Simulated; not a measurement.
**GeTe: restoring forces**

GeTe is deformed so: atom 2 (Te) moved by (0.000, 0.000, 0.080) Å. What stress and forces result, by LAPW, PAW and all-electron datasets made for the crystal?

Method: DFT PBEsol, scalar-relativistic.

## 1. Starting point

The structure is trigonal, space group R3m (No. 160). Conventional cell: a = 4.189 Å, b = 4.189 Å, c = 11.037 Å, α = 90.00°, β = 90.00°, γ = 120.00°. Around Ge (site symmetry 3m) lie 3 Te at 2.81 Å. Around Te (site symmetry 3m) lie 3 Ge at 2.81 Å.

As a file:

```cif
data_structure
_symmetry_space_group_name_H-M 'P 1'
_symmetry_Int_Tables_number 1
_cell_length_a 4.4028
_cell_length_b 4.4028
_cell_length_c 4.4028
_cell_angle_alpha 56.813
_cell_angle_beta 56.813
_cell_angle_gamma 56.813
_cell_volume 55.91
loop_
_atom_site_label
_atom_site_type_symbol
_atom_site_fract_x
_atom_site_fract_y
_atom_site_fract_z
_atom_site_occupancy
Ge1 Ge 0.00778 0.00778 0.00778 1
Te1 Te 0.47122 0.47122 0.47122 1
```

Atoms are numbered in the order of the input: Ge1, Te2.

## 2. After the deformation

Space group R3m before, R3m after.

## 3. All-electron LAPW

Contents of input.yaml:

```yaml
crystal:
  lattice:
    - [2.0944933972, 1.2092563267, 3.6790257848]
    - [-2.0944933972, 1.2092563267, 3.6790257848]
    - [0.0, -2.4185126534, 3.6790257848]
  atoms:
    - { symbol: Ge, position: [0.00777681, 0.00777681, 0.00777681] }
    - { symbol: Te, position: [0.4784714857, 0.4784714857, 0.4784714857] }
kpoints:
  mp_grid: { grid: [9, 9, 9] }
scf:
  occupations: { method: fermi_dirac, width: 0.03 }
hamiltonian:
  xc: pbesol
  pseudopotentials: { kind: all_electron, lapw: { basis_error: 0.00025 } }
output:
  forces: true
  stress: true
  eigenvalues: true
```

The run is started by

```console
dft run input.yaml --threads 1 --pin off --max-ram 2048MiB --backend cpu --events-out ev --progress --plain --runs-dir out
```

Standard output (excerpt; [...] marks lines left out):

```text
LAPW: plane waves up to 8.310 Å⁻¹, error target 2.5e-4 eV per atom; small_component_spin mean_spin; Ge in spheres of 1.401 Å, 22 of its electrons in bands, Dirac shells []; Te in spheres of 1.454 Å, 24 of its electrons in bands, Dirac shells []
[...]
Pseudopotentials: kind: all_electron
Pseudopotential: Ge, LAPW, valence charge 22, Koelling and Harmon's equation, gaussian nucleus
Pseudopotential: Te, LAPW, valence charge 24, Koelling and Harmon's equation, gaussian nucleus
Functional definition: PBEsol
[...]
Crystal: 2 atoms, lattice volume = 55.909 Å³
Basis set: ecut = 263.1252868332189 eV, 549 PW (Γ), exchange–correlation at level 2
Bands: 28, of which v1, the nominal top of the filled ones, is band 23 counted from 1 (22 counted from 0)
Symmetry: 6 space group operations
Space group: R3m (ITA 160), of the structure as read, at distance tolerance 3.8e-5 Å
k-points: 85 of 729 (time reversal used)
[...]
SCF iter   1: F=—  HF=-241880.964716 eV  |F-HF|=—  |Δ(HF+E_count)|=         —  Δρ=1.13e-2  dr2=7.06e-2  ethr=1.52e-4  ⟨swp⟩=3.0  Hψ=15725  notcnv=0
[...]
the basis was enlarged: its passes take 245.1 KiB over the memory plan, 1 of 1 planned eigensolver slots
[...]
SCF iter   7: F=-241880.949259 eV  HF=-241880.949259 eV  |F-HF|=3.78e-9  |Δ(HF+E_count)|=   1.38e-7  Δρ=4.18e-6  dr2=6.78e-9  ethr=4.96e-10  ⟨swp⟩=2.1  Hψ=7060  notcnv=0
[...]
SCF converged after 7 iterations
Free energy (F): -241880.949259 eV
[...]
E sigma→0 (E₀):  -241880.949258 eV
Entropy (-TS):   -0.000000 eV (-0.000 meV/atom)
Fermi energy:    10.666545 eV
[...]
--- Forces (eV/Å), atoms counted from 1 ---
  atom   1  Ge     0.00000000     0.00000000     0.13100619
  atom   2  Te     0.00000000     0.00000000    -0.13100367
[...]
--- Stress (GPa, compression-positive) ---
       -2.055067      -0.000000      -0.000000
       -0.000000      -2.055067      -0.000000
       -0.000000      -0.000000      -3.220331
  P = ⅓ Tr σ = -2.4435 GPa (-24.435 kbar)
--- Band table (eV; the first three rows and the last of 85) ---
[...]
```

Wall time 45 s (1 thread of Arm Neoverse V1, shared host); peak memory 0.45 GiB.

Read from it: pressure -2.44 GPa; gap on the k mesh 0.64 eV (an odd mesh misses the zone boundary); largest force 0.131 eV/Å.

## 4. Frozen-core PAW

Changes to input.yaml since step 3:

```diff
@@ -14,3 +14,3 @@
   xc: pbesol
-  pseudopotentials: { kind: all_electron, lapw: { basis_error: 0.00025 } }
+  pseudopotentials: { kind: paw }
 output:
@@ -19 +19,2 @@
   eigenvalues: true
+  efg: { contact_densities: true }
```

The run is started by

```console
dft run input.yaml --threads 1 --pin off --max-ram 2048MiB --backend cpu --events-out ev --progress --plain --runs-dir out
```

Standard output (excerpt; [...] marks lines left out):

```text
Te: output.efg is read without spin–orbit coupling, which moves field gradients at and beside such atoms by some per cent and up to a factor of two; PAW files take it under magnetization.noncollinear and magnetization.spin_orbit
[...]
Pseudopotentials: kind: paw
Pseudopotential: Ge, paw, valence charge 14, recommended cutoff 420 eV (normal)
Pseudopotential: Te, paw, valence charge 16, recommended cutoff 420 eV (normal)
[... 1 set-up line as earlier in the session ...]
[...]
Crystal: 2 atoms, lattice volume = 55.909 Å³
Basis set: ecut = 420 eV, 1087 PW (Γ), exchange–correlation on 60×60×60 points (8 copies of the dense FFT grid, shifted against one another)
Bands: 19, of which v1, the nominal top of the filled ones, is band 15 counted from 1 (14 counted from 0)
[... 2 set-up lines as earlier in the session ...]
[...]
SCF iter   6: F=-11155.173122 eV  HF=-11155.173122 eV  |F-HF|=5.48e-9  |Δ(HF+E_count)|=   9.32e-9  Δρ=5.07e-6  dr2=1.06e-8  ethr=3.33e-10  ⟨swp⟩=6.1  Hψ=7287  notcnv=0
[...]
SCF converged after 6 iterations
Free energy (F): -11155.173122 eV
[...]
E sigma→0 (E₀):  -11155.173121 eV
Entropy (-TS):   -0.000000 eV (-0.000 meV/atom)
Fermi energy:    8.879091 eV
[...]
--- Forces (eV/Å), atoms counted from 1 ---
  atom   1  Ge    -0.00000000    -0.00000000     0.13019626
  atom   2  Te     0.00000000    -0.00000000    -0.13019487
[...]
--- Stress (GPa, compression-positive) ---
       -2.066438      -0.000000      -0.000000
       -0.000000      -2.066438      -0.000000
        0.000000      -0.000000      -3.232760
  P = ⅓ Tr σ = -2.4552 GPa (-24.552 kbar)
--- Band table (eV; the first three rows and the last of 85) ---
  k-point 0: bands = ["-28.1403", "-28.1403", "-28.1327", "-28.1327", "-28.1294", "-16.1033", "-16.1033", "-16.0956", "-16.0956", "-16.0926", "-4.2930", "3.6580", "6.7448", "7.1377", "7.1377", "11.4413", "11.9290", "11.9290", "14.5171"]
[...]
```

Run time: 9.7 s. Hardware: 1 thread of Arm Neoverse V1, shared host; peak memory 0.44 GiB.

This run gives: pressure -2.46 GPa; gap on the k mesh 0.64 eV (an odd mesh misses the zone boundary); largest force 0.130 eV/Å.

## 5. All-electron PAW on datasets made for the crystal

Changes to input.yaml since step 4:

```diff
@@ -14,3 +14,3 @@
   xc: pbesol
-  pseudopotentials: { kind: paw }
+  pseudopotentials: { kind: all_electron, datasets: crystal }
 output:
```

The run is started by

```console
dft run input.yaml --threads 1 --pin off --max-ram 2048MiB --backend cpu --events-out ev --progress --plain --runs-dir out
```

Standard output (excerpt; [...] marks lines left out):

```text
[...]
Te: output.efg is read without spin–orbit coupling, which moves field gradients at and beside such atoms by some per cent and up to a factor of two; PAW files take it under magnetization.noncollinear and magnetization.spin_orbit
[...]
[... 1 set-up line as earlier in the session ...]
Pseudopotential: Ge, paw, valence charge 14, recommended cutoff 140 eV (normal), Koelling and Harmon's equation, gaussian nucleus
Pseudopotential: Te, paw, valence charge 16, recommended cutoff 140 eV (normal), Koelling and Harmon's equation, gaussian nucleus
[... 1 set-up line as earlier in the session ...]
[...]
Crystal: 2 atoms, lattice volume = 55.909 Å³
Basis set: ecut = 140 eV, 199 PW (Γ), exchange–correlation on 40×40×40 points (8 copies of the dense FFT grid, shifted against one another)
Bands: 9, of which v1, the nominal top of the filled ones, is band 5 counted from 1 (4 counted from 0)
[... 1 set-up line as earlier in the session ...]
[...]
--- Forces (eV/Å), atoms counted from 1 ---
  atom   1  Ge     0.00000000    -0.00000000     0.13092118
  atom   2  Te     0.00000000     0.00000000    -0.13093366
[...]
--- Stress (GPa, compression-positive) ---
       -2.055823       0.000000       0.000000
        0.000000      -2.055823       0.000000
        0.000000       0.000000      -3.221061
  P = ⅓ Tr σ = -2.4442 GPa (-24.442 kbar)
  It holds what live shells' own plane waves past their cutoff add
--- PAW observables at the nuclei: V_zz in 10²¹ V/m², potentials from the cell's mean, atoms counted from 1 ---
  atom   1  Ge V_zz =    -0.848691   η = 0.0000   by run symmetry: allowed
            electrostatic potential = -4320.189494 V   contact ρ = 209964.624941 e/Å³
  atom   2  Te V_zz =    -1.943569   η = 0.0000   by run symmetry: allowed
            electrostatic potential = -8645.157096 V   contact ρ = 1466493.381341 e/Å³
--- Band table (eV; the first three rows and the last of 85) ---
  k-point 0: bands = ["-2.5058", "5.4459", "8.5315", "8.9248", "8.9248", "13.2292", "13.7168"]
[...]
```

Wall time 9.4 s (1 thread of Arm Neoverse V1, shared host); peak memory 0.49 GiB.

This run gives: pressure -2.44 GPa; gap on the k mesh 0.64 eV (an odd mesh misses the zone boundary); largest force 0.131 eV/Å; Vzz Ge1 -0.85 (η = 0.00), Te2 -1.94 (η = 0.00) (10²¹ V/m²).

## 6. Stress and forces compared

Stress (GPa, compression positive):

```csv
method,xx,yy,zz,yz,xz,xy
LAPW,-2.06,-2.06,-3.22,0.00,0.00,0.00
PAW,-2.07,-2.07,-3.23,0.00,0.00,0.00
crystal datasets,-2.06,-2.06,-3.22,0.00,0.00,0.00
```

Forces (eV/Å):

```csv
atom,LAPW x,LAPW y,LAPW z,PAW x,PAW y,PAW z,crystal datasets x,crystal datasets y,crystal datasets z
Ge1,0.000,0.000,0.131,0.000,0.000,0.130,0.000,0.000,0.131
Te2,0.000,0.000,-0.131,0.000,0.000,-0.130,0.000,0.000,-0.131
```

| method | pressure (GPa) | gap on the k mesh (eV) | largest force (eV/Å) | Vzz Ge1 (10²¹ V/m²) | Vzz Te2 (10²¹ V/m²) | SCF cycles | time |
| --- | --- | --- | --- | --- | --- | --- | --- |
| LAPW | -2.44 | 0.64 | 0.131 | – | – | 7 | 45 s |
| PAW | -2.46 | 0.64 | 0.130 | – | – | 6 | 9.7 s |
| crystal datasets | -2.44 | 0.64 | 0.131 | -0.85 | -1.94 | 8 | 9.4 s |

## 7. Outcome

| quantity | value |
| --- | --- |
| pressure | LAPW -2.44, PAW -2.46, crystal datasets -2.44 GPa |
| largest shear or deviatoric stress (LAPW) | 0.78 GPa |
| force on Te2 along the move | -0.131 eV/Å |

**Reading.** The force on Te2 points against the move; no run of the undisplaced cell is shown, so any force that was there before is in it. No run of the undeformed cell stands beside it, so the pressure and stress hold what the given cell had before the change. PAW: stress within 0.01 GPa of LAPW, forces within 1 meV/Å. Crystal datasets: stress within 0.01 GPa of LAPW, forces within 1 meV/Å. Spin-orbit coupling is left out, though the cell holds Te.
